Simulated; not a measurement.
Symmetry broken, then relaxed in InAs

Computed with DFT PBEsol, scalar-relativistic, plane waves, PAW. Settings: plane waves to 420 eV, k-mesh 10×10×10 (Γ-centred), Gaussian smearing 0.15 eV. No spin polarisation. Energies are free energies at this smearing, counted from the undisturbed cell; pressure is positive in compression.

Zero of the scan (relaxed at this level):

```
In As
1.0
     0.00000    3.04373    3.04373
     3.04373    0.00000    3.04373
     3.04373    3.04373    0.00000
In As
1 1
Direct
  0.00000 0.00000 0.00000
  0.75000 0.75000 0.75000
```

The atoms are displaced (Å, in the unstrained cell):

| atom | ux | uy | uz |
| --- | --- | --- | --- |
| In1 | 0.001 | -0.008 | 0.004 |
| As2 | -0.001 | 0.008 | -0.004 |

The cell is strained by (-0.0163, 0.0280, -0.0116, -0.0167, 0.0005, 0.0284) (xx, yy, zz, yz, xz, xy; engineering shear). Cell and atoms are then relaxed.

Does the relaxation return to the undisturbed structure?

Yes (up to a choice of domain or origin): same space group and volume, and an energy 0.0 meV/atom from it. The disturbance itself cost 10.2 meV/atom. The final space group reads F-43m (tolerance 0.05 Å) and the volume changes by -0.02 %.

Final structure:

```yaml
crystal:
  lattice:
    - [-0.00016, 3.04450, 3.04338]
    - [3.04312, -0.00009, 3.04333]
    - [3.04284, 3.04420, 0.00018]
  atoms:
    - { symbol: In, position: [0.00002, 0.00001, 0.99998] }
    - { symbol: As, position: [0.74998, 0.74999, 0.75002] }
```

The relaxation, step by step (energy from the first step; small jumps at an unchanged geometry come where the plane waves are selected anew for the new cell):

```tsv
step	ΔE (meV/atom)	largest force component (eV/Å)	pressure (GPa)
1	0.0	0.263	0.11
2	-9.2	0.112	0.13
3	-10.1	0.015	-0.03
4	-10.2	0.000	0.00
5	-10.2	0.000	0.00
```

Cost: 3 runs of about 5.7 core-minutes in all, on Arm Neoverse V1 (shared hosts).